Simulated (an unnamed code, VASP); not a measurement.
# MgTe in VASP and in the unnamed code

```
CELL_PARAMETERS angstrom
4.52000 0.00000 0.00000
-2.26000 3.91443 0.00000
0.00000 0.00000 7.33000
ATOMIC_POSITIONS crystal
Te 0.66667 0.33333 0.88500
Te 0.33333 0.66667 0.38500
Mg 0.66667 0.33333 0.50000
Mg 0.33333 0.66667 0.00000
```

Alike in both runs: task relaxation of cell and atoms; functional revPBE; k mesh 7 × 7 × 4; occupations fermi-dirac, width 0.05 eV; no spin polarisation.

```csv
,VASP,unnamed code
version,VASP 6.6.1,unnamed code
potentials or method,"VASP PAW PBE potentials, release 64 (Te, Mg)",unnamed-code PAW
plane-wave cutoff (eV),600,420
valence electrons in the cell,16,52
```

VASP gave:

* gap on the k mesh at the Fermi level, each at its own relaxed structure (eV): 2.39
* relaxed volume (Å³/atom): 35.33
* relaxed cell length with the largest relative difference (Å): 7.558
* energy change over the relaxation (meV/atom): -31

Q: Estimate the unnamed code's values.

A: gap on the k mesh at the Fermi level, each at its own relaxed structure (eV): 2.40; relaxed volume (Å³/atom): 35.41; relaxed cell length with the largest relative difference (Å): 7.564; energy change over the relaxation (meV/atom): -32.

The two sets of potentials don't hold the same shells in valence.

Caveats: spin-orbit coupling is left out, which moves the levels of the heavy elements; the PAW data sets were made with another functional, which shifts forces and pressure a little (VASP); odd divisions of the mesh miss points on the zone boundary, where band edges often lie, so the gap on the mesh can be too wide (unnamed code); the plane-wave basis is chosen anew once the cell has moved, so the energies of steps on either side of that aren't comparable (unnamed code); the PAW data sets come from PBE, with cores solved anew for the run's functional, which leaves a small shift of forces and pressure (unnamed code). Zero-point motion and thermal expansion aren't in these numbers. revPBE gives volumes clearly too large for solids.

Run times:

- unnamed code: 33 s of wall time on 1 thread of an Intel Xeon at 2.3 GHz, started by `dft run input.yaml --threads 1 --pin off --max-ram 3584MiB --backend cpu --events-out ev --progress --plain --runs-dir out`.

Each time is that of a single run on a host shared with other jobs, which can slow it. The unnamed code's time covers its whole relaxation, of 6 steps. The unnamed code was a development build. These times show the scale of the cost.
